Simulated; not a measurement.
## Si: moving Si off its site

Si, Fd-3m, a = 5.470 Å. The program: PBE, PAW, 420 eV, Γ-centred 6×6×6 mesh on 8 atoms, Gaussian smearing 0.05 eV; no spin polarisation.

```yaml
crystal:
  lattice:
    - [5.46976, 0.00000, 0.00000]
    - [0.00000, -5.46976, 0.00000]
    - [0.00000, 0.00000, -5.46976]
  atoms:
    - { symbol: Si, position: [0.50000, 0.00000, 0.00000] }
    - { symbol: Si, position: [0.00000, 0.50000, 0.00000] }
    - { symbol: Si, position: [0.00000, 0.00000, 0.50000] }
    - { symbol: Si, position: [0.50000, 0.50000, 0.50000] }
    - { symbol: Si, position: [0.75000, 0.75000, 0.75000] }
    - { symbol: Si, position: [0.25000, 0.25000, 0.75000] }
    - { symbol: Si, position: [0.25000, 0.75000, 0.25000] }
    - { symbol: Si, position: [0.75000, 0.25000, 0.25000] }
```

Atom 1 (Si) moves by x along the unit vector (0.577, 0.577, 0.577), with its periodic images; all else is held. y is the free energy of the cell over the start, F the force along the path summed over the moved atoms.

| x (Å) | y (meV) | F (eV/Å) |
| --- | --- | --- |
| -0.450 | 857.8 | 2.88 |
| -0.360 | 603.4 | 2.74 |
| -0.270 | 371.4 | 2.38 |
| -0.180 | 180.1 | 1.83 |
| -0.090 | 48.9 | 1.04 |
| 0.000 | 0.0 | 0.00 |
| 0.180 | 250.2 | -3.01 |
| 0.270 | 613.2 | -5.14 |
| 0.360 | 1191.7 | -7.83 |
| 0.450 | ? | ? |

Fit y = c2 x² + c3 x³ + c4 x⁴ to the energies of the other rows, give the force constant, and predict energy and force of the missing row.

Least squares on the rows shown. y = 6603.4 x² + 6301.6 x³ + 2347.7 x⁴. The force constant is 2 c2 = 13.2 eV/Å² (for all images moving together, not for a lone atom). The force −dy/dx at the missing row is -10.63 eV/Å (computed -11.30). At x = 0.450 the fit asked for gives 2007.7 meV. The run gave 2045.9 meV, so the fit is 38.2 meV too low, 1.9 % of the span of the series, against an rms of 2.4 meV on the fitted rows. The row lies outside the fitted range. With a term in x⁵ added, a fit to the same known rows predicts 2038.3 meV, so most of the miss is curvature that the known rows already hold.

Timing: 9 of the runs behind this (PBE single point; inputs of 8 atoms) took 5 to 12 s of wall time each (median 8.9 s), on one thread of Arm Neoverse V2. Launch command: `dft run input.yaml --threads 1 --pin off --max-ram 2560MiB --backend cpu --events-out ev --progress --plain --runs-dir out`. The hosts were shared with other jobs. The program was a development build.
